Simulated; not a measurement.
**Relaxation of TiNi**

Theory: DFT PBE, scalar-relativistic, plane waves, PAW. Settings: 420 eV cutoff, 14×14×14 k-mesh, Gaussian smearing of 0.10 eV, no spin polarisation.

What was changed: uniaxial strain along c, with a, b and atoms relaxed: +3.0 %.

Input:

```yaml
crystal:
  lattice:
    - [2.9885654382, 0.0, 0.0]
    - [0.0, 2.9885654382, 0.0]
    - [0.0, 0.0, 3.1014835278]
  atoms:
    - { symbol: Ti, position: [0.5, 0.5, 0.5] }
    - { symbol: Ni, position: [0.0, 0.0, 0.0] }
basis:
  ecutwfc: 420
kpoints:
  mp_grid: { grid: [14, 14, 14] }
hamiltonian:
  xc: pbe
scf:
  occupations: { method: gaussian, width: 0.1 }
output:
  forces: true
  stress: true
  eigenvalues: true
relax:
  adjacent_minimum: "off"
  f_tol: 0.008
  max_steps: 40
  cell: { stress_tol: 0.015, fix: [c, angles] }
```

F is the free energy. Steps run on the plane waves of an earlier cell, but the last one, and at times one on the way, on a freshly chosen basis, so a repeated geometry can differ a little in energy. The held parts of the cell keep their stress, so P needn't end at zero.

Steps:

```tsv
step	F − F(1) (eV)	largest force component (eV/Å)	V (Å³/atom)	P (GPa)
1	0.0000	0.000	13.850	-2.31
2	-0.0021	0.000	13.689	-0.54
3	-0.0021	0.000	13.678	-0.42
4	-0.0021	0.000	13.678	-0.41
```

Relaxed structure:

```
CELL_PARAMETERS angstrom
2.96992 0.00000 0.00000
0.00000 2.96992 0.00000
0.00000 0.00000 3.10148
ATOMIC_POSITIONS crystal
Ti 0.50000 0.50000 0.50000
Ni 0.00000 0.00000 0.00000
```

The structure is tetragonal, space group P4/mmm (No. 123). Conventional cell: a = 2.970 Å, b = 2.970 Å, c = 3.101 Å, α = 90.00°, β = 90.00°, γ = 90.00°. Ti (site symmetry 4/mmm) is surrounded by 8 Ni at 2.61 Å and 4 Ti at 2.97 Å. Around Ni (site symmetry 4/mmm) lie 8 Ti at 2.61 Å and 4 Ni at 2.97 Å.

The run converged. The run took of the order of 60 core-seconds.